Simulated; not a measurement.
## Structures of MnI$_{2}$: which is lowest?

Plane-wave DFT with scalar-relativistic PAW potentials, cutoff 420 eV, Γ-centred meshes chosen by cell and gap, Gaussian smearing with energies taken to zero width. Every cell was relaxed (cell and atoms) in a run of its own, within the symmetry of its start. Functional: PBE.

Relaxed structures (starts from databases or built by putting these elements on another compound's sites):
A. I4/mmm, 3 atoms in the computed cell, a = 6.894 Å, c = 9.276 Å; sites (symmetry × multiplicity) Mn 4/mmm × 2, I 4mm × 4; start: built
B. P6_3/mmc, 6 atoms in the computed cell, a = 4.032 Å, c = 16.113 Å; sites (symmetry × multiplicity) Mn -6m2 × 2, I 3m. × 4; start: built
C. P-3m1, 3 atoms in the computed cell, a = 4.161 Å, c = 7.809 Å; sites (symmetry × multiplicity) Mn -3m. × 1, I 3m. × 2; start: database

Task: Rank them by energy. Could pressure change the order?

Result:
```csv
structure,group,E − E(lowest) (meV/atom),V (Å³/atom),gap on mesh (eV)
C,P-3m1,0.0,39.03,1.17
B,P6_3/mmc,135,37.81,1.16
A,I4/mmm,394,73.48,1.61
```

C is lowest, 135 meV/atom under B. B is denser by 1.21 Å³/atom, so pressure favours it: ΔE/ΔV, with ΔE in eV and 1 eV/Å³ = 160.2 GPa, gives about 18 GPa for equal enthalpy if both cells were rigid; at such pressures compression changes ΔV much, so this is a scale only. Without a dispersion term the weakly bound lowest cell is too large, so ΔV and this pressure are artefacts in part: a slight pressure closes the gap between layers first. Other structures may lie lower than all of these, and vibrations aren't counted.

Spin-orbit coupling is left out, which matters for the bands of heavy elements. Moments started parallel, and an antiferromagnetic order may lie lower. Each cell of MnI2 holds layers, chains or molecules, and where no dispersion correction was added their binding is poorly described. Magnetic cells started from one order each; another order can shift an energy by tens of meV per atom.

Time and hardware: 3 timed runs behind this (PBE cell relaxation; inputs of 3 to 6 atoms) took 35 s to 2.2 min of wall time each, on one thread of Arm Neoverse V1 or Intel Xeon Platinum 8259CL (Skylake/Cascade Lake). Launch command: `dft run input.yaml --threads 1 --pin off --max-ram 2560MiB --backend cpu --events-out ev --progress --plain --runs-dir out`. The hosts were shared with other jobs. The program was a development build.
